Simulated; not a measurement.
Runs of the program on Bi2Pd (Urvantsevite). The structure is tetragonal, space group I4/mmm (No. 139). Conventional cell: a = 3.362 Å, b = 3.362 Å, c = 12.983 Å, α = 90.00°, β = 90.00°, γ = 90.00°. Bi (site symmetry 4mm) has 4 Pd at 2.97 Å and 4 Bi at 3.36 Å as nearest neighbours. Pd (site symmetry 4/mmm) has 8 Bi at 2.97 Å and 4 Pd at 3.36 Å as nearest neighbours.

| task | level | cell | k mesh | points for each segment of the path | mesh quality | gap on the mesh (eV) | pressure (GPa) | relaxed volume (Å³/atom) |
| --- | --- | --- | --- | --- | --- | --- | --- | --- |
| relaxation of cell and atoms | PBEsol | relaxed | 11 × 11 × 11 | - | not flagged | none | 0.0 | (a) |
| band structure | HSE03 | as given | 6 × 6 × 6 | 4 | coarse | none | - | - |
| relaxation of cell and atoms | PBEsol+D3(BJ) | relaxed | 11 × 11 × 11 | - | not flagged | none | 0.0 | 22.79 |
| relaxation of cell and atoms | BLYP+D4 | relaxed | 11 × 11 × 11 | - | not flagged | - | 0.0 | 24.95 |
| relaxation of cell and atoms | BLYP+D3(BJ) | relaxed | 11 × 11 × 11 | - | not flagged | - | 0.0 | 24.13 |

Alike in all rows: potentials or basis built-in PAW; no spin polarisation; cutoff (eV) 420; smearing fermi-dirac 0.05 eV.

Q: Estimate the missing entries.

A: (a) 24.11.

Caveats: some runs use coarse meshes; spin-orbit coupling is left out, which moves the levels of the heavy elements; the PAW data sets come from PBE, with cores solved anew for the run's functional, which leaves a small shift of forces and pressure; the plane-wave basis is chosen anew once the cell has moved, so the energies of steps on either side of that aren't comparable (some runs); the potentials were made for another functional, which shifts forces and pressure (some runs); pairwise dispersion overbinds metals, which lowers pressure and volume (some runs).

A k mesh can miss the band edges, and the runs leave out spin-orbit coupling on Bi, Pd.

A gap of «none» marks a metal or a gap under the smearing width.

Not every run made on this cell is shown here.

Wall-clock times with 3 atoms in the input: PBEsol+D3(BJ) cell relaxation, 26 s; PBEsol cell relaxation, 32 s; BLYP+D4 cell relaxation, 36 s; BLYP+D3(BJ) cell relaxation, 41 s; HSE03 band structure, 18 min. They ran on 2 threads of various AMD EPYC, Arm Neoverse and Intel Xeon processors. Launch command: `dft run input.yaml --threads 2 --pin off --max-ram 5632MiB --backend cpu --events-out ev --progress --plain --runs-dir out`. This isn't a like-for-like benchmark. The hosts were shared, and the program was a development build.
